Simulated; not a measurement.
Input and command of a calculation (plane waves; scalar-relativistic PAW potentials unless the input names others):

```yaml
crystal:
  lattice:
    - [4.0605850985, -5.8856741657, 0.0]
    - [4.0605850985, 5.8856741657, 0.0]
    - [0.0, 0.0, 8.525696044]
  atoms:
    - { symbol: Cs, position: [0.5841339497, 0.4158660503, 0.3193758244] }
    - { symbol: Cs, position: [0.4158660503, 0.5841339497, 0.8193758244] }
    - { symbol: Cs, position: [0.098706336, 0.901293664, 0.042295898] }
    - { symbol: Cs, position: [0.901293664, 0.098706336, 0.542295898] }
    - { symbol: Se, position: [0.7941100956, 0.2058899044, 0.0076862913] }
    - { symbol: Se, position: [0.2058899044, 0.7941100956, 0.5076862913] }
    - { symbol: Se, position: [0.0749201692, 0.3974349323, 0.1658209932] }
    - { symbol: Se, position: [0.9250798308, 0.6025650677, 0.6658209932] }
    - { symbol: Se, position: [0.6025650677, 0.9250798308, 0.1658209932] }
    - { symbol: Se, position: [0.3974349323, 0.0749201692, 0.6658209932] }
basis:
  ecutwfc: 420
kpoints:
  mp_grid: { grid: [4, 4, 4] }
hamiltonian:
  xc: pbe
scf:
  occupations: { method: gaussian, width: 0.02 }
  n_extra_bands: 8
output:
  forces: true
  eigenvalues: true
  stress: true
```

```bash
dft run input.yaml --threads 1 --pin off --max-ram 2560MiB --backend cpu --events-out ev --progress --plain --runs-dir out
```

Abridged log:
```
scf.n_extra_bands = 8 over 66 filled bands (N_el = 132.0): the run solves 74 bands
Pseudopotentials: kind: paw
Pseudopotential: Cs, paw, valence charge 9, recommended cutoff 420 eV (normal)
Pseudopotential: Se, paw, valence charge 16, recommended cutoff 420 eV (normal)
Functional definition: PBE
Crystal: 10 atoms, lattice volume = 407.516 Å³
Basis set: ecut = 420 eV, 8011 PW (Γ), exchange–correlation on 96×96×120 points (8 copies of the dense FFT grid, shifted against one another)
Bands: 74, of which v1, the nominal top of the filled ones, is band 66 counted from 1 (65 counted from 0)
Symmetry: 4 space group operations
Space group: Cmc21 (ITA 36), of the structure as read, at distance tolerance 7.4e-5 Å
k-points: 21 of 64 (time reversal used)
Initial density: superposition of atomic densities (neutral atoms: chi_scale 0, normalization atom), corrected by the library's trained network
Initial wavefunctions: pseudopotential atomic-orbital guess
Functional: x = pbe(κ = 0.804, μ = 0.21951497), c = pbe(β = 0.06672455)
SCF iter   1: F=—  HF=-55505.957460 eV  |F-HF|=—  |Δ(HF+E_count)|=         —  Δρ=9.96e-4  dr2=3.09e-3  ethr=1.77e-3  ⟨swp⟩=6.9  Hψ=6233  notcnv=0  defer=1
SCF iter   2: F=—  HF=-55505.959434 eV  |F-HF|=—  |Δ(HF+E_count)|=   1.97e-3  Δρ=5.45e-4  dr2=9.41e-4  ethr=2.34e-6  ⟨swp⟩=2.0  Hψ=3323  notcnv=0  defer=79
SCF iter   3: F=—  HF=-55505.960697 eV  |F-HF|=—  |Δ(HF+E_count)|=   1.26e-3  Δρ=1.36e-4  dr2=9.98e-5  ethr=7.13e-7  ⟨swp⟩=2.0  Hψ=2882  notcnv=0  defer=79
SCF iter   4: F=—  HF=-55505.960824 eV  |F-HF|=—  |Δ(HF+E_count)|=   1.27e-4  Δρ=5.59e-5  dr2=1.99e-5  ethr=7.56e-8  ⟨swp⟩=2.0  Hψ=2861  notcnv=0  defer=79
SCF iter   5: F=—  HF=-55505.960825 eV  |F-HF|=—  |Δ(HF+E_count)|=   1.77e-6  Δρ=1.85e-5  dr2=2.83e-6  ethr=1.51e-8  ⟨swp⟩=2.0  Hψ=2147  notcnv=0  defer=79
SCF iter   6: F=—  HF=-55505.960829 eV  |F-HF|=—  |Δ(HF+E_count)|=   3.38e-6  Δρ=7.83e-6  dr2=3.92e-7  ethr=2.14e-9  ⟨swp⟩=2.0  Hψ=2788  notcnv=0  defer=79
SCF iter   7: F=-55505.960829 eV  HF=-55505.960829 eV  |F-HF|=9.35e-9  |Δ(HF+E_count)|=   1.06e-7  Δρ=3.27e-6  dr2=6.18e-8  ethr=7.58e-11  ⟨swp⟩=10.0  Hψ=7468  notcnv=0
SCF 1 converged in 7 iterations: F = -55505.960829 eV  dr2 = 6.18e-8
SCF converged after 7 iterations
Free energy (F): -55505.960829 eV
Harris-Foulkes:  -55505.960829 eV  (|F-HF|=9.35e-9)
Internal energy: -55505.960829 eV  (E = F + TS)
E sigma→0 (E₀):  -55505.960829 eV
Fermi energy:    5.194535 eV
--- Forces (eV/Å), atoms counted from 1 ---
  atom   1  Cs     0.00000000    -0.00447101    -0.00254311
  atom   2  Cs     0.00000000     0.00447101    -0.00254311
  atom   3  Cs     0.00000000    -0.00416650    -0.00158886
  atom   4  Cs     0.00000000     0.00416650    -0.00158886
  atom   5  Se     0.00000000    -0.00474236     0.00658411
  atom   6  Se     0.00000000     0.00474236     0.00658411
  atom   7  Se     0.00242704     0.00561604    -0.00122951
  atom   8  Se    -0.00242704    -0.00561604    -0.00122951
  atom   9  Se    -0.00242704     0.00561604    -0.00122951
  atom  10  Se     0.00242704    -0.00561604    -0.00122951
--- Stress (GPa, compression-positive) ---
       -0.000343       0.000000       0.000000
        0.000000      -0.005228       0.000000
        0.000000       0.000000      -0.023011
  P = ⅓ Tr σ = -0.0095 GPa (-0.095 kbar)
```

Apart from outputs and the relaxation, which only the reference makes, the input differs from a reference run on usual settings in scf.n_extra_bands: not typed → 8. The reference, at the same geometry, ended its own course with pressure -0.01 GPa, largest force 0.008 eV/Å, gap on the mesh 0.79 eV. This run converged in 7 SCF iterations with an energy at zero smearing within 0.01 meV/atom of the reference's, pressure -0.01 GPa, largest force 0.008 eV/Å, gap on the mesh 0.79 eV.

The run took 44 s on 1 thread of Intel(R) Xeon(R) Platinum 8488C (Sapphire Rapids), on a shared host, peak memory 0.84 GiB.